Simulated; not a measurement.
Computed with DFT PBE, scalar-relativistic, plane waves, PAW. All cells share a 420 eV cutoff and Γ-centred k meshes spaced at most 0.3 Å⁻¹ (0.19 for metals, 2π included).

Temperature and zero-point effects are left out. The comparison covers the computed candidates alone. For metals, differences of a few meV/atom aren't resolved. No run is spin-polarised.

4 distinct structures were compared, and only named types are asked about.

Q: Which is lower for YGa2, the MoSi2 (C11b) or the AlB2 structure, and by how much?

A: The AlB2 structure, by 277 meV/atom. It takes 21.1 Å³/atom against 21.1.

Timing: 9 of the runs behind this (PBE cell relaxation) took 13 s to 4.4 min of wall time each (median 67 s), on 1 to 2 threads of various AMD EPYC, Arm Neoverse and Intel Xeon processors (where recorded). Some shared hosts; development build.
